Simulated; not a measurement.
**What strain does to Ag₂O (Pn-3m)**

Ag₂O (started from an entry of an open crystallographic database), relaxed with r2SCAN. Space group Pn-3m (No. 224), cubic; a = 4.756 Å in the conventional setting, 17.93 Å³ an atom. Around Ag lie 2 O at 2.06 Å; around O lie 4 Ag at 2.06 Å.

The axes x, y and z are those of this cell:
```
CELL_PARAMETERS angstrom
4.75612 0.00000 0.00000
0.00000 4.75612 0.00000
0.00000 0.00000 4.75612
ATOMIC_POSITIONS crystal
Ag 0.25000 0.25000 0.25000
Ag 0.25000 0.75000 0.75000
Ag 0.75000 0.75000 0.25000
Ag 0.75000 0.25000 0.75000
O 0.00000 0.00000 0.00000
O 0.50000 0.50000 0.50000
```

Unstrained: The HSE06 gap is direct at Γ: 1.142 eV. Meshes: HSE06 4×4×4. Strains are changes of length per length. After each strain the atoms were relaxed again with r2SCAN within the symmetry that the strain leaves, so tilts or polar shifts that break it weren't tested; points keep the names that they have in the unstrained zone. Calculated for a static, non-magnetic cell.

Changes of the least gap in eV (an overlap counts as a negative gap):
```
                                                       strain  volume change (%)  space group   HSE06
epitaxial -0.97 % in the xy plane, free normal strain +1.92 %                0.0     P4_2/nnm  -0.027
                           biaxial +5.31 % in x and y, z held              +10.9     P4_2/nnm  -0.221
                                     uniaxial +3.71 % along x               +3.7     P4_2/nnm  -0.091
```

Epitaxial -0.97 % in the xy plane, free normal strain +1.92 %. HSE06: the gap goes from 1.142 to 1.115 eV (-0.027 eV); with HSE06 the top three valence levels at Γ, degenerate before, become 2+1 from the top over 82 meV.

Biaxial +5.31 % in x and y, z held. HSE06: the gap goes from 1.142 to 0.921 eV (-0.221 eV); with HSE06 the top three valence levels at Γ, degenerate before, become 1+2 from the top over 119 meV.

Uniaxial +3.71 % along x, other directions held. HSE06: the gap goes from 1.142 to 1.051 eV (-0.091 eV); with HSE06 the top three valence levels at Γ, degenerate before, become 2+1 from the top over 102 meV.

Spin-orbit coupling is left out.

The meshes of the hybrids are coarse, so their gaps aren't converged to the digits shown.

The splittings at Γ are without spin-orbit coupling, which regroups them where it is of like size or larger.

Timing: 4 timed runs behind this (HSE06 single point; inputs of 6 atoms) took 70 to 91 s of wall time each, on 4 threads of AMD EPYC 7R43 (Zen 3). Launch command: `dft run input.yaml --threads 4 --pin off --max-ram 4608MiB --backend cpu --events-out ev --progress --plain --runs-dir out`. The hosts were shared with other jobs. The program was a development build.
